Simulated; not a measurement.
Zn$_{3}$P$_{2}$: pressure against volume

Zn$_{3}$P$_{2}$, Pn-3m, a = 5.617 Å. The structure is a COD entry; whether it is the stable form wasn't checked. The program: PBEsol, PAW, 420 eV, Γ-centred 6×6×6 mesh on 10 atoms, Gaussian smearing 0.10 eV; no spin polarisation. Symmetry fixes shape and atoms, so the cell is only scaled; pressure is positive in compression.

```tsv
V (Å³/atom)	P (GPa)
16.660	?
17.192	2.64
17.723	-0.01
18.255	-2.23
18.787	-4.11
```

Take V0 = 17.723 Å³/atom, count pressures from its P0 = -0.01 GPa, fit the third-order Birch–Murnaghan form to the other rows, and predict the missing pressure.

With the Eulerian strain f = ½[(V0/V)^(2/3) − 1] and y = (P − P0)/[3f(1 + 2f)^(5/2)], the form is the line y = B0 + 1.5 B0 (B0′ − 4) f. Rows (f, y): 0.01024, 82.0; -0.00976, 79.6; -0.01906, 79.0. Means f = -0.006193, y = 80.200; Σ(Δf)² = 0.0004483, ΣΔfΔy = 0.04716; the slope is their ratio. y = 80.85 + 105.2 f GPa, so B0 = 80.8 GPa and B0′ = 4 + 2 × (105.2)/(3 × 80.85) = 4.87. At V = 16.660, f = 0.02105, y = 83.06 and P = 5.81 GPa. The run gave 5.80 GPa, so the fit is 0.01 GPa too high, within twice the rms miss on the fitted rows (0.006 GPa). The form still works here, 33 % of the fitted range beyond its end.

Wall-clock times with 10 atoms in the input, where recorded: PBEsol single point (7 runs), 2.8 to 8.5 s each; PBEsol cell relaxation, 14 s. They ran on 2 threads of AMD EPYC 9R45 (Zen 5) or Arm Neoverse V2. Each time covers all that its run computed. The hosts were shared, so the times are rough. The program was a development build.
